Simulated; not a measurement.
GdMg₂: settings compared

Input:

```yaml
crystal:
  lattice:
    - [0.0, 4.26951342, 4.26951342]
    - [4.26951342, 0.0, 4.26951342]
    - [4.26951342, 4.26951342, 0.0]
  atoms:
    - { symbol: Gd, position: [0.0, 0.0, 0.0], spin: 7.3 }
    - { symbol: Gd, position: [0.25, 0.25, 0.25], spin: 7.3 }
    - { symbol: Mg, position: [0.625, 0.625, 0.625] }
    - { symbol: Mg, position: [0.125, 0.625, 0.625] }
    - { symbol: Mg, position: [0.625, 0.625, 0.125] }
    - { symbol: Mg, position: [0.625, 0.125, 0.625] }
kpoints:
  mp_grid: { grid: [4, 4, 4], shift: [0, 0, 0] }
magnetization:
  spin_polarized: true
scf:
  occupations: { method: fermi_dirac }
hamiltonian:
  pseudopotentials: { kind: paw }
  xc: pbe
basis:
  ecutwfc: 420
output:
  forces: true
  stress: true
  eigenvalues: true
  write_density: true
  write_potential: true
  elf: true
  volumetric_format: npy
```

The command:

```bash
dft run input.yaml --threads 1 --pin off --max-ram 2560MiB --backend cpu --events-out ev --progress --plain --runs-dir out
```

Origin of the cell: a database entry, scaled a little.

The smearing width isn't typed, so it takes its default of 0.1 eV.

Output of this run (shortened):

```
Pseudopotentials: kind: paw
Pseudopotential: Gd, paw, valence charge 18, recommended cutoff 420 eV (normal), Gd.paw
Pseudopotential: Mg, paw, valence charge 10, recommended cutoff 420 eV (normal), Mg.paw
Functional definition: PBE
  exchange = pbe_x(kappa = kappa, mu = beta*pi^2/3)
  correlation = pbe_c(beta = beta)
Crystal: 6 atoms, lattice volume = 155.656 Å³
Basis set: ecut = 420 eV, 3071 PW (Γ), exchange–correlation on 90×90×90 points (8 copies of the dense FFT grid, shifted against one another)
Bands: 55, of which v1, the nominal top of the filled ones, is band 38 counted from 1 (37 counted from 0)
Symmetry: 48 space group operations
Space group: Fd-3m (ITA 227), of the structure as read, at distance tolerance 5.4e-5 Å
Magnetic group: BNS 227.128 (UNI 1630), of the structure as read, at distance tolerance 5.4e-5 Å
[… 7 lines left out …]
Starting moments: Σ|m| = 14.6 μB on 2 of 6 sites
Functional: x = pbe(κ = 0.804, μ = 0.219515), c = pbe(β = 0.066725)
SCF iter   1: F=—  HF=-26360.072679 eV  Δρ=1.53e-2  dr2=4.23e-1  dr2_m=1.48e-1  M=14.667 μB ∫|m|=14.690 μB
SCF iter   2: F=—  HF=-26360.113695 eV  Δρ=1.35e-2  dr2=3.30e-1  dr2_m=1.02e-1  M=14.718 μB ∫|m|=14.745 μB
SCF iter   3: F=—  HF=-26360.308584 eV  Δρ=4.35e-3  dr2=3.16e-2  dr2_m=1.92e-2  M=14.975 μB ∫|m|=15.018 μB
SCF iter   4: F=—  HF=-26360.308119 eV  Δρ=2.13e-3  dr2=1.50e-2  dr2_m=1.96e-3  M=15.179 μB ∫|m|=15.229 μB  defer=1
SCF iter   5: F=—  HF=-26360.317850 eV  Δρ=6.96e-4  dr2=1.04e-3  dr2_m=4.64e-4  M=15.318 μB ∫|m|=15.366 μB  defer=2
SCF iter   6: F=—  HF=-26360.319724 eV  Δρ=4.48e-4  dr2=6.13e-4  dr2_m=1.44e-4  M=15.398 μB ∫|m|=15.446 μB  defer=2
SCF iter   7: F=—  HF=-26360.320549 eV  Δρ=1.74e-4  dr2=7.15e-5  dr2_m=2.71e-5  M=15.483 μB ∫|m|=15.531 μB  defer=2
SCF iter   8: F=—  HF=-26360.320725 eV  Δρ=3.34e-5  dr2=5.37e-6  dr2_m=3.67e-7  M=15.536 μB ∫|m|=15.584 μB  defer=2
SCF iter   9: F=—  HF=-26360.320728 eV  Δρ=6.72e-6  dr2=2.52e-7  dr2_m=1.85e-8  M=15.542 μB ∫|m|=15.590 μB  defer=2
SCF iter  10: F=—  HF=-26360.320728 eV  Δρ=2.52e-6  dr2=1.57e-8  dr2_m=4.51e-9  M=15.542 μB ∫|m|=15.590 μB  defer=2
SCF iter  11: F=-26360.320728 eV  HF=-26360.320728 eV  Δρ=1.15e-6  dr2=1.68e-9  dr2_m=1.34e-9  M=15.542 μB ∫|m|=15.590 μB
SCF 1 converged in 11 iterations: F = -26360.320728 eV  dr2 = 1.68e-9
SCF converged after 11 iterations
Magnetization: 15.5424 μB (45.7712 up, 30.2288 down)
Absolute magnetization: 15.5914 μB (∫|ρ↑−ρ↓|, with the PAW one-centre terms)
Spin contamination: 0.0835 ħ² per cell (⟨S²⟩ above its minimum at these occupations)
Per-site moments (μB) at R_I (Å): [(7.296911, 1.460289), (7.296911, 1.460289), (0.024776, 1.245338), (0.024776, 1.245338), (0.024776, 1.245338), (0.024776, 1.245338)]
Free energy (F): -26360.320728 eV
Harris-Foulkes:  -26360.320728 eV  (|F-HF|=5.02e-10)
Internal energy: -26360.017554 eV  (E = F + TS)
E sigma→0 (E₀):  -26360.169141 eV
Entropy (-TS):   -0.303174 eV (-50.529 meV/atom)
Fermi energy:    8.444430 eV
--- Per-component energies (eV) ---
  E_band       = -1500.633867
  E_kinetic    = 1101.793169
  E_local      = -10753.653570  (includes V_loc(G=0)·N_el)
  E_nonlocal   = 966.041177
  E_hartree    = 4078.195060
  E_xc         = -578.669773
  E_vxc        = -650.482937  (∫ρ·V_xc dr)
  E_paw        = -14069.900286  (= ΣΔE_a)
  E_vpaw       = -320.721991  (= ΣTr[D̂ρ^β])
  E_aug_tail   = -0.000015  (compensation charges beyond the density's cutoff)
  E_ewald      = -7103.823316
  E_smearing   = -0.303174  (= −TS)
  Σ components = -26360.320728   (vs F -26360.320728, Δ=0.00e0)
[… 2 lines left out …]
  atom   2  Gd     0.000000     0.000000     0.000000
  atom   3  Mg     0.000000     0.000000     0.000000
  atom   4  Mg    -0.000000    -0.000000    -0.000000
  atom   5  Mg    -0.000000     0.000000    -0.000000
  atom   6  Mg     0.000000    -0.000000    -0.000000
  max |Σ_I F_I| component: 2.60e-18 eV/Å
--- Stress (GPa, compression-positive) ---
        1.157096      -0.000000       0.000000
       -0.000000       1.157096       0.000000
        0.000000      -0.000000       1.157096
  P = ⅓ Tr σ = 1.1571 GPa (11.571 kbar)
```

The same input was run again with these changes:

1. `hamiltonian.xc` pbe → rpbe; `basis.ecutrho_ratio` default → 9; `kpoints.mp_grid.grid` [4, 4, 4] → [1, 1, 1]
2. `hamiltonian.pseudopotentials` { kind: paw } → { kind: nc }
3. `hamiltonian.dispersion` default → d3bjatm
4. `scf.occupations.method` fermi_dirac → cold; `scf.occupations.width` default → 0.15; `basis.ecutrho_ratio` default → 8

| run | end | SCF iterations | P (GPa) | max force component (eV/Å) | moment (μB) | ΔE(σ→0) (meV/atom) |
| --- | --- | --- | --- | --- | --- | --- |
| base | converged | 11 | 1.16 | 0.000 | 15.54 | 0 |
| 1 | converged | 11 | 1.33 | 0.000 | 20.00 | – |
| 2 | input refused | 0 | – | – | – | – |
| 3 | converged | 11 | -0.70 | 0.000 | 15.54 | – |
| 4 | converged | 16 | 0.92 | 0.000 | 15.51 | 2.15 |

Energies are compared only where functional, datasets, charge and starting cell are the same.

Not properties of the system: run 1 (too coarse or loose: `kpoints.mp_grid.grid` = [1, 1, 1]).

Caveats of the base run: f shells without a U or exact exchange are poorly placed; no spin-orbit coupling, though heavy elements are present; one start, so the magnetic state may not be the lowest; the k mesh is coarse if the cell is a metal.

Run 1: forces of this functional can be a tenth off on datasets made under PBE.

Time of the base run: 17 s on 1 thread of Arm Neoverse V1, on a shared host, peak memory 0.5 GiB, from the program's own first density.
